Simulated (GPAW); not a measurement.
Crystal: AlAs.

```
As Al
1.0
     0.00000    2.83040    2.83040
     2.83040    0.00000    2.83040
     2.83040    2.83040    0.00000
As Al
1 1
Direct
  0.75000 0.75000 0.75000
  0.00000 0.00000 0.00000
```

- Program: GPAW 26.7.0
- Task: relaxation of cell and atoms
- Functional: RPBE
- Potentials or basis: the program's PAW data sets (release 1.2.1) made for this functional
- Cutoff: 600 eV
- Basis: pw
- k mesh: 8 × 8 × 8
- Occupations: fermi-dirac, width 0.05 eV
- Spin: no spin polarisation

At the start: pressure 4.5 GPa; volume 22.67 Å³/atom.

Question: How do energy, volume and symmetry change on relaxing?

Answer: Over 4 steps the energy falls by 19.6 meV/atom and the volume is 24.13 Å³/atom (+6.4 %); space group F-43m (No. 216, to 0.05 Å).

Step by step:
| step | energy change (eV) | largest force (eV/Å) | pressure (GPa) | volume (Å³) |
| --- | --- | --- | --- | --- |
| 1 | 0.0000 | 0.0000 | 4.55 | 45.35 |
| 2 | -0.0157 | 0.0000 | 3.44 | 45.98 |
| 3 | -0.0392 | 0.0000 | 0.21 | 48.11 |
| 4 | -0.0393 | 0.0000 | 0.01 | 48.26 |

Final structure:
```
As Al
1.0
     0.00000    2.88974    2.88974
     2.88974    0.00000    2.88974
     2.88974    2.88974    0.00000
As Al
1 1
Direct
  0.75000 0.75000 0.75000
  0.00000 0.00000 0.00000
```

Caveat: the real-space grid changes only in steps as the cell moves.

Time and hardware: the RPBE cell relaxation behind this (2 atoms in its input) took 31 s of wall time on one thread of Arm Neoverse V2. The host was shared with other jobs.
